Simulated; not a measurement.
# A vibration from a frozen displacement in ZrSi₂

Computed with an electronic-structure code, DFT PBEsol, scalar-relativistic, plane waves, PAW. Settings: plane waves to 420 eV, k-mesh 14×14×14 (Γ-centred), Gaussian smearing 0.15 eV. No spin polarisation. Energies are free energies at this smearing, counted from the undisturbed cell; pressure is positive in compression.

The starting cell (relaxed at this level; it needn't be the usual structure):

```yaml
crystal:
  lattice:
    - [1.83713, -7.28295, 0.00000]
    - [1.83713, 7.28295, 0.00000]
    - [0.00000, 0.00000, 3.65677]
  atoms:
    - { symbol: Zr, position: [0.89528, 0.10472, 0.75000] }
    - { symbol: Zr, position: [0.10472, 0.89528, 0.25000] }
    - { symbol: Si, position: [0.55396, 0.44604, 0.75000] }
    - { symbol: Si, position: [0.44604, 0.55396, 0.25000] }
    - { symbol: Si, position: [0.25023, 0.74977, 0.75000] }
    - { symbol: Si, position: [0.74977, 0.25023, 0.25000] }
```

Atom 5 (Si) is moved by x along the Cartesian unit vector (0.000, 1.000, 0.000); the cell and all other atoms stay fixed. The cell's volume is 97.85 Å³; the moved atoms weigh 28.085 u together and the others 266.703 u.

| x (Å) | ΔE (meV/cell) | total force on the moved atoms along the move (eV/Å) | pressure (GPa) |
| --- | --- | --- | --- |
| -0.1000 | 43.49 | 0.8641 | 0.1413 |
| -0.0333 | 4.96 | 0.2915 | 0.0084 |
| 0.0000 | 0.00 | 0.0065 | -0.0086 |
| 0.0667 | 18.63 | -0.5654 | 0.0559 |
| 0.1000 | 42.24 | -0.8531 | 0.1377 |

Question: What frequency belongs to this motion?

Answer: The force constant is k = −dF/dx = 8.564 eV/Å², from the parabola through x = -0.0333, 0 and 0.0667. In every cell the moved atoms swing against the rest, so the mass is μ = m₁m₂/(m₁ + m₂) = 25.409 u, and ν̃ = 521.5 cm⁻¹ × √(|k|/μ) = 303 cm⁻¹. The pattern needn't be a normal mode: ν̃² is then a weighted mean of the squared nonzero frequencies at the zone centre of this cell, so it lies between the lowest and the highest of them.

Question: How far does the harmonic law reach?

Answer: At x = -0.100 Å, kx²/2 = 42.82 meV against the computed 43.49 meV (+1.6 %): the well is still close to harmonic there.

In a metal these slopes depend on the k mesh and the smearing.

Cost: 5 runs of about 7.2 core-minutes in all, on Intel Xeon Processor @ 2.70GHz (shared hosts).